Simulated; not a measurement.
# Every step of a relaxation of NaBi

DFT, LDA, PAW with the program's default frozen-core files, scalar-relativistic; a Γ-centred 12×12×9 k mesh, Fermi–Dirac smearing of 0.05 eV, no spin polarisation. The run relaxes cell and atoms at a target pressure of 0 GPa.

Command: `dft run input.yaml --threads 1 --pin off --max-ram 2048MiB --backend cpu --events-out ev --progress --plain --runs-dir out` It took 28 s on 1 thread of Arm Neoverse V1, with other jobs on the host, peak memory 0.39 GiB.

PAW: frozen-core files, cutoff 420 eV; forces are relaxed below 0.005 eV/Å.

Each step lists its free energy a cell above the last geometry, the pressure, the cell vectors (Å), and Cartesian positions (Å) with forces (eV/Å).

The first step:

```
step 1  dF = 23.35 meV  P = -1.99 GPa
  cell 3.4052 0.0000 0.0000  0.0000 3.4052 0.0000  0.0000 0.0000 4.8671
  Na 1.7026 1.7026 2.4336   0.0000 0.0000 0.0000
  Bi 0.0000 0.0000 0.0000   0.0000 0.0000 0.0000
```

Spin–orbit coupling is left out, which matters for the heavy atoms. The PAW files were made under PBE.

The symmetry of the start is kept and no stability test is made, so the end need not be the stable phase.

**Question.** Where does the relaxation end, and by which steps?

**Answer.** After 4 geometries, with conventional a, b, c = 3.326, 3.326, 4.796 Å, at 26.534 Å³/atom (-5.97 % against the start) in space group P4/mmm, with a shortest distance of 3.326 Å. The further steps:
```
step 2  dF = 1.04 meV  P = -0.43 GPa
  cell 3.3366 0.0000 0.0000  0.0000 3.3366 0.0000  0.0000 0.0000 4.8285
  Na 1.6683 1.6683 2.4142   0.0000 0.0000 0.0000
  Bi 0.0000 0.0000 0.0000   0.0000 0.0000 0.0000
step 3  dF = 0.03 meV  P = 0.03 GPa
  cell 3.3239 0.0000 0.0000  0.0000 3.3239 0.0000  0.0000 0.0000 4.8008
  Na 1.6619 1.6619 2.4004   0.0000 0.0000 0.0000
  Bi 0.0000 0.0000 0.0000   0.0000 0.0000 0.0000
step 4  dF = 0.00 meV  P = 0.00 GPa
  cell 3.3264 0.0000 0.0000  0.0000 3.3264 0.0000  0.0000 0.0000 4.7959
  Na 1.6632 1.6632 2.3979   0.0000 0.0000 0.0000
  Bi 0.0000 0.0000 0.0000   0.0000 0.0000 0.0000
step 5  dF = 0.33 meV  P = 0.00 GPa  (same geometry on a basis chosen anew; earlier energies don't compare to the last digit)
  cell 3.3264 0.0000 0.0000  0.0000 3.3264 0.0000  0.0000 0.0000 4.7959
  Na 1.6632 1.6632 2.3979   0.0000 0.0000 0.0000
  Bi 0.0000 0.0000 0.0000   0.0000 0.0000 0.0000
```
